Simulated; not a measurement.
# SnS: pressure against volume scale

Periodic Kohn-Sham DFT of a crystal at fixed atoms, scaled to volume_scale times the given cell; pressure positive in compression, energy less spherical unpolarised free atoms, largest_vzz the field gradient of largest size among the nuclei. The results are calculated, by an electronic-structure code.

The cell before it is scaled or strained (space group Fm-3m, No. 225):
```
cell vectors (Å)
   0.0000     2.9000     2.9000
   2.9000     0.0000     2.9000
   2.9000     2.9000     0.0000
atoms (fractions of the cell vectors)
Sn  0.50000  0.50000  0.50000
S   0.00000  0.00000  0.00000
```

Settings of every row: method all-electron PAW; functional PBE; relativity scalar; k mesh 9x9x9; filling fermi-dirac; smearing width 0.03 eV; nucleus gaussian.

Atom start moment: 0 on all atoms.

```csv
row,volume scale,V (Å³/atom),pressure (GPa)
1,0.94,22.926,?
2,0.96,23.413,4.068
3,0.98,23.901,2.678
4,0.99,24.145,2.034
5,1,24.389,1.422
6,1.01,24.633,0.84
7,1.02,24.877,0.286
8,1.04,25.365,-0.741
9,1.06,25.852,-1.669
```

Question: what pressure should row 1 give?

Worked fit of pressure. Take u = (V_r/V)^(2/3) − 1 with V_r = 24.511 Å³ an atom, which is twice the finite (Eulerian) strain; such expansions in the strain, on which the Birch-Murnaghan equation of state is built, carry the rest volume and the bulk modulus. The shown rows have u = 0.03103, 0.01694, 0.01008, 0.00333, -0.0033, -0.00983, -0.02257, -0.03489. Least squares give pressure = 1.1272 + 87.728 × u + 222.56 × u² + 146 × u³ GPa; a parabola predicts inner rows, each left out in turn, worse (root mean square 0.0013 against 0.00027 GPa). All shown rows lie on it to the printed digit. The pressure vanishes at u = -0.0133, or V = 25.01 Å³ an atom, and there the bulk modulus at fixed shape and fractions is B = −V dP/dV = (2/3)(1 + u) dP/du = 53.9 GPa. The withheld row has u = 0.04557, so the fit gives 1.1272 + 87.728 × (0.04557) + 222.56 × (0.04557)² + 146 × (0.04557)³ = 5.601 GPa.

The calculation gave 5.605 GPa. The fit lies 0.004 GPa (0.055 % of the column's range) below it; its largest miss of a shown row is 0.000 GPa. This row lies beyond the range of the fit.

Cost: 9 timed runs behind this (inputs of 2 atoms) took 3.3 to 6.6 s of wall time each (median 3.4 s), on one thread of Intel Xeon Platinum 8488C (Sapphire Rapids). Launch command: `dft run input.yaml --threads 1 --pin off --max-ram 3072MiB --backend cpu --events-out ev --progress --plain --runs-dir out`. The hosts were shared, so the times are rough. The program was a development build.
